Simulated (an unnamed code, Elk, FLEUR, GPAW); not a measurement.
# BaZrO3: band gap by level of theory

Space group Pm-3m (No. 221). a = 4.191 Å, b = 4.191 Å, c = 4.191 Å, α = 90.00°, β = 90.00°, γ = 90.00°
```
atom  site  symmetry       x       y       z
  Ba    1a      m-3m  0.0000  0.0000  0.0000
  Zr    1b      m-3m  0.5000  0.5000  0.5000
   O    3c    4/mm.m  0.5000  0.5000  0.0000
```

```csv
rung,level,program and potentials,cutoff (eV),k mesh,task,core time,chip,band gap (eV),notes
GGA,PBEsol,"unnamed code, PseudoDojo stringent (PBEsol files)",1252,6 × 6 × 6,band structure,43 s,Intel Xeon,3.16,-
LDA,LDA,"FLEUR, all-electron, FLAPW",-,6 × 6 × 6,band structure,-,AMD EPYC 9R45 Zen 5,3.13,-
GGA,PBE,"GPAW, GPAW PAW data sets (gpaw-data 1.2.1)",800,6 × 6 × 6,band structure,-,Arm Neoverse V2,3.20,-
LDA,LDA,"GPAW, the program's PAW data sets (release 1.2.1) made for this functional",800,6 × 6 × 6,band structure,-,Intel Xeon Skylake/Cascade Lake,3.09,-
GGA,PBEsol,"FLEUR, all-electron, FLAPW",-,6 × 6 × 6,band structure,-,Arm Neoverse V1,3.15,-
LDA,LDA,"Elk, all-electron APW+lo",-,6 × 6 × 6,band structure,-,Intel Xeon Skylake/Cascade Lake,3.12,-
GGA,PBEsol,"Elk, all-electron APW+lo",-,6 × 6 × 6,band structure,-,Intel Xeon Skylake/Cascade Lake,3.15,-
GGA,PBEsol,"Elk, all-electron APW+lo, large basis",-,6 × 6 × 6,single point,-,AMD EPYC 9R45 Zen 5,3.16,-
model potential,TB-mBJ,"Elk, all-electron APW+lo",-,6 × 6 × 6,band structure,-,Intel Xeon Skylake/Cascade Lake,4.12,-
```

Times are single runs on shared hosts, so they are rough; meshes, cutoffs and the tasks' sizes weigh on the time. All rows: no spin polarisation. Gaps are the least found on the k mesh or the band path, and a mesh can miss the band edges. The cell comes from a database and isn't always the measured one. All levels ran on this one cell, unrelaxed unless noted. Meshes are those of the run's cell of 5 atoms unless a note names another. Runs on faulty files, with rough fits or with known faults for this quantity aren't shown. No row holds spin-orbit coupling.

By rung: LDA 3.09 to 3.13; GGA 3.15 to 3.20; model potential 4.12 (eV).
